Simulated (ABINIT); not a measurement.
# Mo2C (P-3m1) in ABINIT: settings compared

One crystal, Mo2C, is run at these levels: r2SCAN, TB-mBJ; tasks: band structure.

Program: ABINIT 10.8.3 (patched build). These are calculated values, not measurements. Logs are shortened: lines on timing, memory, paths and dates and some standing lists are left out, and cuts for length are marked. The log counts tension as positive stress, the text compression.

## (1) The crystal as given

It takes space group P-3m1 (No. 164, trigonal). The conventional cell has a = 3.056 Å, b = 3.056 Å, c = 4.639 Å, α = 90.00°, β = 90.00°, γ = 120.00°. Mo (site symmetry 3m) has 3 C at 2.11 Å as nearest neighbours. Around C (site symmetry -3m) lie 6 Mo at 2.11 Å.

The cell comes from a database or a generator and needn't be the stable form of this composition.

## (2) Band structure, r2SCAN

The input, run.abi:

```
# Datasets: ground state, then fixed potential
ndtset 2

# Pseudopotentials
pp_dirpath "./"
pseudos "Mo.GGA_PBE-JTH.xml, C.GGA_PBE-JTH.xml"

# Structure
acell 3*1.0
rprim
     5.7750969593     0.0000000000     0.0000000000
    -2.8875484796     5.0013806760     0.0000000000
     0.0000000000     0.0000000000     8.7663579505
ntypat 2
znucl 42 6
natom 3
typat 1 1 2
xred
     0.6666666667     0.3333333333     0.7502315700
     0.3333333333     0.6666666667     0.2497684300
     0.0000000000     0.0000000000     0.5000000000

# Plane-wave basis
ecut 23.0
pawecutdg 45.0

# Exchange and correlation
ixc -497498
usekden 1
pawxcdev 0

# Bands and occupations
occopt 3
tsmear 0.00183747

# SCF cycle
nstep 100

# Output
iomode 3
prtwf 0
prteig 0
prtebands 0
prtden1 1
prtkden1 1
prtvha1 1
prtvclmb1 1
prtpot1 1

# Dataset 1
kptopt1 1
ngkpt1 10 10 6
nshiftk1 1
shiftk1 0.0 0.0 0.0
nband1 20
tolvrs1 1.0e-7

# Dataset 2: bands along G-M-K-G-A-L-H-A
iscf2 -2
getden2 1
getkden2 1
nband2 26
nbdbuf2 4
tolwfr2 1.0e-11
kptopt2 -7
ndivsm2 5
prteig2 1
kptbounds2
     0.0000000000     0.0000000000     0.0000000000
     0.5000000000     0.0000000000     0.0000000000
     0.3333333333     0.3333333333     0.0000000000
     0.0000000000     0.0000000000     0.0000000000
     0.0000000000     0.0000000000     0.5000000000
     0.5000000000     0.0000000000     0.5000000000
     0.3333333333     0.3333333333     0.5000000000
     0.0000000000     0.0000000000     0.5000000000
```

Potentials or basis: JTH PAW PBE v2.0.

On the command line:

```
$ abinit run.abi > log 2>&1
```

run.abo:

```text
.Version 10.8.3 of ABINIT
 DATASET    1 : space group P-3 m 1 (#164); Bravais hP (primitive hexag.)
================================================================================
 Values of the parameters that define the memory need for DATASET  1.
     intxc =       0    ionmov =       0      iscf =      17    lmnmax =      18
     lnmax =       6     mgfft =      40  mpssoang =       3    mqgrid =    3001
     natom =       3  nloc_mem =       2    nspden =       1   nspinor =       1
    nsppol =       1      nsym =      12    n1xccc =       1    ntypat =       2
    occopt =       3   xclevel =       2
       mpw =        1351          nfft =       29160          nkpt =          72
 PAW method is used; the additional fine FFT grid is defined by:
   mgfftf=        54    nfftf =     69984
================================================================================
================================================================================

 DATASET    2 : space group P-3 m 1 (#164); Bravais hP (primitive hexag.)
================================================================================
 Values of the parameters that define the memory need for DATASET  2.
     intxc =       0    ionmov =       0      iscf =      -2    lmnmax =      18
     lnmax =       6     mgfft =      40  mpssoang =       3    mqgrid =    3001
     natom =       3  nloc_mem =       2    nspden =       1   nspinor =       1
    nsppol =       1      nsym =      12    n1xccc =       1    ntypat =       2
    occopt =       3   xclevel =       2
       mpw =        1351          nfft =       29160          nkpt =          54
 PAW method is used; the additional fine FFT grid is defined by:
   mgfftf=        54    nfftf =     69984
================================================================================
================================================================================

--------------------------------------------------------------------------------
------------- Echo of variables that govern the present computation ------------
--------------------------------------------------------------------------------
 -outvars: echo values of preprocessed input variables --------
            acell      1.0000000000E+00  1.0000000000E+00  1.0000000000E+00 Bohr
              amu      9.59400000E+01  1.20110000E+01
             ecut      2.30000000E+01 Hartree
           getden1          0
           getden2          1
          getkden1          0
          getkden2          1
             iscf1         17
             iscf2         -2
                       outvar_i_n : Printing only first  50 k-points.
              ixc     -497498
           jdtset        1    2
                       outvar_i_n : Printing only first  50 k-points.
           kptopt1          1
           kptopt2         -7
         kptrlatt       10    0    0      0   10    0      0    0    6
          kptrlen1     5.25981477E+01
          kptrlen2     3.00000000E+01
            natom           3
            nband1         20
            nband2         26
           nbdbuf1          0
           nbdbuf2          4
           ndtset           2
           ndivsm1          0
           ndivsm2          5
            ngfft          27      27      40
          ngfftdg          36      36      54
             nkpt1         72
             nkpt2         54
            nstep         100
             nsym          12
           ntypat           2
                       prtocc : prtvol=0, do not print more k-points.
           occopt           3
        pawecutdg      4.50000000E+01 Hartree
         pawxcdev           0
        prtebands           0
           prteig1          0
           prteig2          1
          prtkden           1
           prtpot1          1
           prtpot2          0
         prtvclmb1          1
         prtvclmb2          0
           prtvha1          1
           prtvha2          0
            prtwf           0
            rprim      5.7750969593E+00  0.0000000000E+00  0.0000000000E+00
                      -2.8875484796E+00  5.0013806760E+00  0.0000000000E+00
                       0.0000000000E+00  0.0000000000E+00  8.7663579505E+00
           shiftk1     0.00000000E+00  0.00000000E+00  0.00000000E+00
           shiftk2     5.00000000E-01  5.00000000E-01  5.00000000E-01
          spgroup         164
           tolvrs1     1.00000000E-07
[... 283 lines left out ...]
 Non-SCF case, kpt    2 (  0.05556  0.00000  0.00000), residuals and eigenvalues=
[... 515 lines left out ...]
 -8.5913E-01 -8.5902E-01 -8.0121E-03  2.0118E-01  2.7862E-01  2.8154E-01
  3.8702E-01  3.9643E-01  4.1185E-01  4.1213E-01  5.1128E-01  5.1334E-01
  5.3710E-01  5.3840E-01  6.3511E-01  6.7478E-01  6.7861E-01  7.1285E-01
  9.3157E-01  1.0338E+00
 Non-SCF case, kpt   54 (  0.00000  0.00000  0.50000), residuals and eigenvalues=
  4.69E-12  6.85E-12  9.47E-12  6.30E-12  6.64E-12  5.30E-12  6.07E-12  9.64E-12
  6.02E-12  6.70E-12  5.10E-12  1.18E-12  2.17E-12  3.24E-12  5.71E-12  5.03E-12
  3.19E-12  6.82E-12  9.33E-12  3.16E-12  7.19E-12  3.73E-12  3.34E-12  6.64E-12
  8.42E-10  3.06E-05
 -1.8480E+00 -1.8476E+00 -8.7293E-01 -8.6848E-01 -8.5913E-01 -8.5913E-01
 -8.5893E-01 -8.5893E-01 -8.9910E-03  1.9772E-01  2.8049E-01  2.8049E-01
  3.8623E-01  4.0696E-01  4.0924E-01  4.0924E-01  5.1313E-01  5.1313E-01
  5.3875E-01  5.3875E-01  6.2895E-01  6.7410E-01  6.7410E-01  7.0443E-01
  9.2728E-01  1.0337E+00

Result for kinetic energy density :

--------------------------------------------------------------------------------
 Total kinetic energy density [Ha/Bohr^3]
)     Maximum=    7.6332E-01  at reduced coord.    0.0000    0.0000    0.5000
)     Minimum=    6.4039E-03  at reduced coord.    0.0000    0.0000    0.0000
   Integrated=    2.2603E+01
--------------------------------------------------------------------------------

--- !ResultsGS
iteration_state: {dtset: 2, }
comment   : Summary of ground state results
lattice_vectors:
- [  5.7750970,   0.0000000,   0.0000000, ]
- [ -2.8875485,   5.0013807,   0.0000000, ]
- [  0.0000000,   0.0000000,   8.7663580, ]
lattice_lengths: [   5.77510,    5.77510,    8.76636, ]
lattice_angles: [ 90.000,  90.000, 120.000, ] # degrees, (23, 13, 12)
lattice_volume:   2.5320273E+02
convergence: {deltae:  0.000E+00, res2:  0.000E+00, residm:  9.985E-12, diffor:  0.000E+00, }
etotal    :  -1.14554463E+02
entropy   :   0.00000000E+00
fermie    :   4.86738664E-01
cartesian_stress_tensor: null
pressure_GPa: null
xred      :
- [  6.6667E-01,   3.3333E-01,   7.5023E-01, Mo]
- [  3.3333E-01,   6.6667E-01,   2.4977E-01, Mo]
- [  0.0000E+00,   0.0000E+00,   5.0000E-01,  C]
cartesian_forces: null
force_length_stats: {min: null, max: null, mean: null, }
...

 Integrated electronic density in atomic spheres:
 ------------------------------------------------
 Atom  Sphere_radius  Integrated_density
    1        2.20740         11.29186443
    2        2.20740         11.29186443
    3        1.50737          2.50848629

================================================================================

 ----iterations are completed or convergence reached----

 Mean square residual over all n,k,spin=   47.641E-13; max=  99.853E-13
 reduced coordinates (array xred) for    3 atoms
       0.666666666667      0.333333333333      0.750231570000
       0.333333333333      0.666666666667      0.249768430000
       0.000000000000      0.000000000000      0.500000000000

 cartesian coordinates (angstrom) at end:
    1      1.52802484978058     0.88220555833145     3.48029187839389
    2      0.00000000001764     1.76441111666290     1.15866496848192
    3      0.00000000000000     0.00000000000000     2.31947842343790
 length scales=  1.000000000000  1.000000000000  1.000000000000 bohr
              =  0.529177210544  0.529177210544  0.529177210544 angstroms
 Eigenvalues (hartree) for nkpt=  54  k points:
 kpt#   1, nband= 26, wtk=  1.00000, kpt=  0.0000  0.0000  0.0000 (reduced coord)
  -1.85110   -1.84447   -0.89003   -0.86189   -0.86189   -0.85615   -0.85615   -0.85014
  -0.02442    0.20946    0.29205    0.29205    0.38621    0.43984    0.44028    0.44028
   0.44586    0.44586    0.50923    0.50923    0.56493    0.75154    0.75154    0.78681
   0.92559    1.03463
 kpt#   2, nband= 26, wtk=  1.00000, kpt=  0.0556  0.0000  0.0000 (reduced coord)
  -1.85098   -1.84444   -0.88968   -0.86256   -0.86216   -0.85680   -0.85617   -0.85031
  -0.02267    0.21242    0.28534    0.29259    0.38873    0.43213    0.43875    0.44283
   0.44352    0.44515    0.51424    0.51566    0.57393    0.74509    0.75020    0.79762
   0.92618    1.03848
 kpt#   3, nband= 26, wtk=  1.00000, kpt=  0.1111  0.0000  0.0000 (reduced coord)
  -1.85063   -1.84436   -0.88864   -0.86451   -0.86292   -0.85865   -0.85627   -0.85083
  -0.01777    0.22086    0.27005    0.29375    0.39038    0.41369    0.42965    0.43904
   0.45118    0.45369    0.52611    0.53168    0.59530    0.73220    0.74592    0.82317
   0.92795    1.04458
 kpt#   4, nband= 26, wtk=  1.00000, kpt=  0.1667  0.0000  0.0000 (reduced coord)
  -1.85008   -1.84424   -0.88697   -0.86750   -0.86403   -0.86142   -0.85649   -0.85170
[... 239 lines left out ...]
  -1.84770   -1.84728   -0.87427   -0.86989   -0.86026   -0.85988   -0.85970   -0.85929
  -0.00530    0.21096    0.27386    0.28405    0.38273    0.38845    0.40650    0.41927
   0.50642    0.51552    0.53449    0.53709    0.64687    0.67779    0.69439    0.73442
   0.94380    1.03338
 kpt#  53, nband= 26, wtk=  1.00000, kpt=  0.0333  0.0333  0.5000 (reduced coord)
  -1.84795   -1.84751   -0.87325   -0.86879   -0.85945   -0.85937   -0.85913   -0.85902
  -0.00801    0.20118    0.27862    0.28154    0.38702    0.39643    0.41185    0.41213
   0.51128    0.51334    0.53710    0.53840    0.63511    0.67478    0.67861    0.71285
   0.93157    1.03385
 kpt#  54, nband= 26, wtk=  1.00000, kpt=  0.0000  0.0000  0.5000 (reduced coord)
  -1.84803   -1.84759   -0.87293   -0.86848   -0.85913   -0.85913   -0.85893   -0.85893
  -0.00899    0.19772    0.28049    0.28049    0.38623    0.40696    0.40924    0.40924
   0.51313    0.51313    0.53875    0.53875    0.62895    0.67410    0.67410    0.70443
   0.92728    1.03368

== END DATASET(S) ==============================================================
================================================================================

 -outvars: echo values of variables after computation  --------
            acell      1.0000000000E+00  1.0000000000E+00  1.0000000000E+00 Bohr
           etotal1    -1.1455446298E+02
            fcart1     1.5541702833E-28  3.9481227783E-28  2.1050982941E-03
                      -1.7095873116E-28  4.4865031573E-29 -2.1050982941E-03
                       1.5541702833E-29 -4.3967730940E-28 -0.0000000000E+00
            rprim      5.7750969593E+00  0.0000000000E+00  0.0000000000E+00
                      -2.8875484796E+00  5.0013806760E+00  0.0000000000E+00
                       0.0000000000E+00  0.0000000000E+00  8.7663579505E+00
           strten1    -4.3283244286E-05 -4.3283243427E-05 -9.3157062187E-05
                       0.0000000000E+00  0.0000000000E+00 -2.9791228161E-13
           xangst      1.5280248498E+00  8.8220555833E-01  3.4802918784E+00
                       1.7639211216E-11  1.7644111167E+00  1.1586649685E+00
                       0.0000000000E+00  0.0000000000E+00  2.3194784234E+00
             xred      6.6666666667E-01  3.3333333333E-01  7.5023157000E-01
                       3.3333333333E-01  6.6666666667E-01  2.4976843000E-01
                       0.0000000000E+00  0.0000000000E+00  5.0000000000E-01
 Calculation completed.
```

Run time: 5.1 min. Hardware: 1 thread of Arm Neoverse V1, shared host; peak memory 0.19 GiB.

Results:

- Free energy: -3117.1857 eV
- Pressure: 1.8 GPa
- Largest force: 0.108 eV/Å
- Band gap on the k mesh: none (metal or under the smearing width)
- Valence electrons inside the program's atomic spheres: Mo 11.29; C 2.51

Forces on the atoms (eV/Å):
```
Mo   0.000  0.000  0.108
Mo   0.000  0.000 -0.108
C    0.000  0.000  0.000
```

Levels at the corners of the path, in eV from the Fermi level:
```csv
point,band 12,band 13,band 14,band 15,band 16,band 17,band 18,band 19,band 20,band 21
Γ,-5.30,-2.74,-1.28,-1.26,-1.26,-1.11,-1.11,0.61,0.61,2.13
M,-5.34,-4.96,-2.86,-1.37,1.24,2.02,2.64,2.70,3.02,3.31
K,-4.94,-3.86,-3.22,-3.22,1.61,1.61,1.97,2.07,2.07,3.61
Γ,-5.30,-2.74,-1.28,-1.26,-1.26,-1.11,-1.11,0.61,0.61,2.13
A,-5.61,-2.74,-2.17,-2.11,-2.11,0.72,0.72,1.42,1.42,3.87
L,-5.07,-3.70,-1.98,-1.63,-0.45,0.72,1.63,2.15,2.75,2.77
H,-5.31,-2.69,-2.29,-2.29,-0.47,0.50,0.50,3.37,3.37,5.42
A,-5.61,-2.74,-2.17,-2.11,-2.11,0.72,0.72,1.42,1.42,3.87
```

Caveat: totals of a meta-GGA on PAW files have another zero than those of a GGA; the PAW data sets were made with another functional, which shifts forces and pressure a little.

## (3) Band structure, TB-mBJ

run.abi, as its differences from that of step 2:

```diff
@@ -5,3 +5,3 @@
 pp_dirpath "./"
-pseudos "Mo.GGA_PBE-JTH.xml, C.GGA_PBE-JTH.xml"
+pseudos "Mo.LDA_PW-JTH.xml, C.LDA_PW-JTH.xml"
 
@@ -27,3 +27,3 @@
 # Exchange and correlation
-ixc -497498
+ixc -208012
 usekden 1
@@ -37,2 +37,5 @@
 nstep 100
+diemix 0.3
+optforces 0
+optstress 0
 
@@ -51,3 +54,3 @@
 kptopt1 1
-ngkpt1 10 10 6
+ngkpt1 8 8 5
 nshiftk1 1
```

Potentials or basis: JTH PAW LDA v2.0.

On the command line:

```
$ abinit run.abi > log 2>&1
```

Run time: 8.5 min. Hardware: 1 thread of Arm Neoverse V1, shared host; peak memory 0.16 GiB.

The run converged. Its results:

```
Band gap on the k mesh                                : none (metal or under the smearing width)
Valence electrons inside the program's atomic spheres : Mo 11.35; C 2.49
```

Levels at the corners of the path, in eV from the Fermi level:
| point | band 13 | band 14 | band 15 | band 16 | band 17 | band 18 | band 19 | band 20 |
| --- | --- | --- | --- | --- | --- | --- | --- | --- |
| Γ | -2.22 | -1.23 | -1.23 | -1.20 | -1.08 | -1.08 | 0.61 | 0.61 |
| M | -4.62 | -2.49 | -1.14 | 1.20 | 1.82 | 2.55 | 2.67 | 2.92 |
| K | -3.54 | -2.95 | -2.95 | 1.60 | 1.60 | 1.86 | 2.02 | 2.02 |
| Γ | -2.22 | -1.23 | -1.23 | -1.20 | -1.08 | -1.08 | 0.61 | 0.61 |
| A | -2.53 | -1.98 | -1.98 | -1.82 | 0.59 | 0.59 | 1.34 | 1.34 |
| L | -3.44 | -1.58 | -1.31 | -0.45 | 0.77 | 1.54 | 2.03 | 2.67 |
| H | -2.46 | -1.99 | -1.99 | -0.42 | 0.51 | 0.51 | 3.31 | 3.31 |
| A | -2.53 | -1.98 | -1.98 | -1.82 | 0.59 | 0.59 | 1.34 | 1.34 |

Caveat: the constant c of TB-mBJ comes from the pseudo density here, which moves gaps by up to 0.3 eV between sets of potentials; the PAW data sets were made with another functional, which shifts forces and pressure a little.
